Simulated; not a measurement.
PbSe: stiffness from a series of strains

```xyz
2
Lattice="0.0000 3.0621 3.0621 3.0621 0.0000 3.0621 3.0621 3.0621 0.0000" Properties=species:S:1:pos:R:3 pbc="T T T"
Pb    0.0000    0.0000    0.0000
Se    3.0621    3.0621    3.0621
```

Atoms are numbered in the order listed.

The cell is COD entry 9008695, as deposited and not checked against the literature; nothing was relaxed.

No spin–orbit coupling, which matters for the heavy atoms here.

The calculation used DFT, PBE, all-electron LAPW, scalar-relativistic.

The runs use a Γ-centred 9×9×9 k mesh, Fermi–Dirac smearing of 0.01 eV, basis error target 0.25 meV/atom, no spin polarisation.

The strain is applied along the Cartesian axes of the cell as listed (the other components stay zero). Fractional coordinates are held (clamped ions).

σ is the change of stress from the unstrained cell, whose pressure is 2.33 GPa (positive in compression); in σ tension is positive, so slopes are stress–strain coefficients at that pressure.

Only quantities that a quadratic follows smoothly over the whole series are listed; rougher ones are left out.

```
    εzz  σzz (GPa)  σxx (GPa)
-0.0300      -5.12      -0.43
-0.0100      -1.51      -0.14
 0.0000       0.00       0.00
 0.0100       1.33       0.14
 0.0200       2.50       0.28
 0.0300       3.52       0.42
```

Q: Fit the series and read off the stiffness at zero strain.

A: Least-squares fits y = p0 + p1 x + p2 x² to the rows give σzz (GPa): p1 = 144, p2 = -890; σxx (GPa): p1 = 14.1, p2 = -6. So C11 = 144 GPa and C12 = 14 GPa, which gives B = (C11 + 2 C12)/3 = 57 GPa.

Q: One run, at εzz = -0.0200, is withheld. Predict its row.

A: The fits give -3.23, -0.29; the run gave -3.21, -0.28.

Cost: 7 timed runs behind this (inputs of 2 atoms) took 20 to 51 s of wall time each (median 21 s), on one thread of Intel Xeon Platinum 8488C (Sapphire Rapids), where recorded. Some hosts were shared, and the program was a development build.
